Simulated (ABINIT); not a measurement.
The system is BiO.

```
Bi O
1.0
     1.99990    1.15464    3.12233
    -1.99990    1.15464    3.12233
     0.00000   -2.30928    3.12233
Bi O
1 1
Direct
  0.00727 0.00727 0.00727
  0.26773 0.26773 0.26773
```

The cell comes from a database or a generator and needn't be the stable form of this composition.

- Program: ABINIT 10.8.3 (patched build)
- Task: relaxation of cell and atoms
- Functional: LDA
- Potentials or basis: JTH PAW LDA v2.0
- Cutoff: 816 eV
- k mesh: 8 × 8 × 8
- Occupations: fermi-dirac, width 0.05 eV
- Spin: no spin polarisation

At the start: pressure -5.2 GPa; volume 21.63 Å³/atom.

Problem. Where does the relaxation end?

Solution. Over 16 steps the energy falls by 23.0 meV/atom and the volume is 20.28 Å³/atom (-6.2 %); space group R3m (No. 160, to 0.05 Å).

Step by step:
| step | energy change (eV) | largest force (eV/Å) | pressure (GPa) | volume (Å³) |
| --- | --- | --- | --- | --- |
| 1 | 0.0000 | 0.0462 | -5.18 | 43.26 |
| 2 | -0.0197 | 0.0386 | -4.03 | 42.58 |
| 3 | -0.0455 | 0.0110 | 0.49 | 40.38 |
| 4 | -0.0458 | 0.0129 | -0.04 | 40.61 |
| 5 | -0.0459 | 0.0115 | -0.01 | 40.59 |
| 6 | -0.0459 | 0.0026 | 0.07 | 40.56 |
| 7 | -0.0459 | 0.0031 | 0.05 | 40.56 |
| 8 | -0.0459 | 0.0049 | 0.01 | 40.58 |
| 9 | -0.0459 | 0.0049 | 0.00 | 40.59 |
| 10 | -0.0459 | 0.0046 | -0.02 | 40.59 |
| 11 | -0.0459 | 0.0041 | -0.04 | 40.60 |
| 12 | -0.0459 | 0.0029 | -0.07 | 40.61 |
| 13 | -0.0460 | 0.0015 | -0.09 | 40.61 |
| 14 | -0.0460 | 0.0002 | -0.06 | 40.59 |
| 15 | -0.0460 | 0.0005 | -0.02 | 40.57 |
| 16 | -0.0460 | 0.0001 | 0.00 | 40.56 |

Final structure:
```
Bi O
1.0
     1.96282    1.13324    3.03893
    -1.96282    1.13324    3.03893
     0.00000   -2.26647    3.03893
Bi O
1 1
Cartesian
  0.0000 0.0000 0.0642
  0.0000 0.0000 2.4429
```

Caveat: an odd number of electrons without spin polarisation forces a metal; a magnetic or distorted state may lie lower.

A run of the LDA cell relaxation behind this (2 atoms in its input) took 27 min (wall time) on one thread of AMD EPYC 7R43 (Zen 3). The command was `abinit run.abi > log 2>&1`. The host was shared, so the time is rough.
